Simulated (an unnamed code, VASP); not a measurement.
MgSn in VASP and in the unnamed code

INCAR

```
PREC = Accurate
ENCUT = 520
EDIFF = 1E-6
ISMEAR = 1
SIGMA = 0.01
LREAL = False
LASPH = True
NELM = 100
ALGO = Normal
ISIF = 2
LWAVE = False
LCHARG = False
GGA = PE
IVDW = 13
NBANDS = 15
```

KPOINTS

```
regular mesh
0
Gamma
  7 7 7
```

File POSCAR:

```
MgSn
1.0
    0.0000000000      2.9967970000      2.9967970000
    2.9967970000      0.0000000000      2.9967970000
    2.9967970000      2.9967970000      0.0000000000
Mg Sn
1 1
Direct
    0.0000000000      0.0000000000      0.0000000000
    0.5000000000      0.5000000000      0.5000000000
```

Input for the unnamed code:

```yaml
crystal:
  lattice:
    - [0.0, 2.996797, 2.996797]
    - [2.996797, 0.0, 2.996797]
    - [2.996797, 2.996797, 0.0]
  atoms:
    - { symbol: Mg, position: [0.0, 0.0, 0.0] }
    - { symbol: Sn, position: [0.5, 0.5, 0.5] }
kpoints:
  mp_grid:
    grid: [7, 7, 7]
hamiltonian:
  xc: pbe
  dispersion: d4
  pseudopotentials:
    kind: nc
scf:
  max_iter: 150
  mixing:
    algorithm: msr1
    preconditioner: none
  occupations:
    method: cold
    width: 0.01
output:
  stress: true
```

The cell comes from a database or a generator and needn't be the stable form of this composition.

Alike in both runs: task single point; functional PBE; dispersion D4; k mesh 7 × 7 × 7; no spin polarisation.

|  | VASP | unnamed code |
| --- | --- | --- |
| version | VASP 6.6.1 | unnamed code |
| potentials or method | VASP PAW PBE potentials, release 64 (Mg, Sn_d) | plane waves, norm-conserving potentials |
| plane-wave cutoff (eV) | 520 | 1143 |
| occupations | methfessel-paxton of order 1, width 0.01 eV | cold, width 0.01 eV |
| valence electrons in the cell | 16 | 24 |

|  | VASP | unnamed code | unnamed code less VASP |
| --- | --- | --- | --- |
| pressure (GPa) | -1.8 | -1.7 | +0.13 |
| dispersion energy (meV/atom) | -266.6 | -266.8 | -0.15 |

The two sets of potentials don't hold the same shells in valence.

Caveats: pairwise dispersion overbinds metals, which lowers pressure and volume.
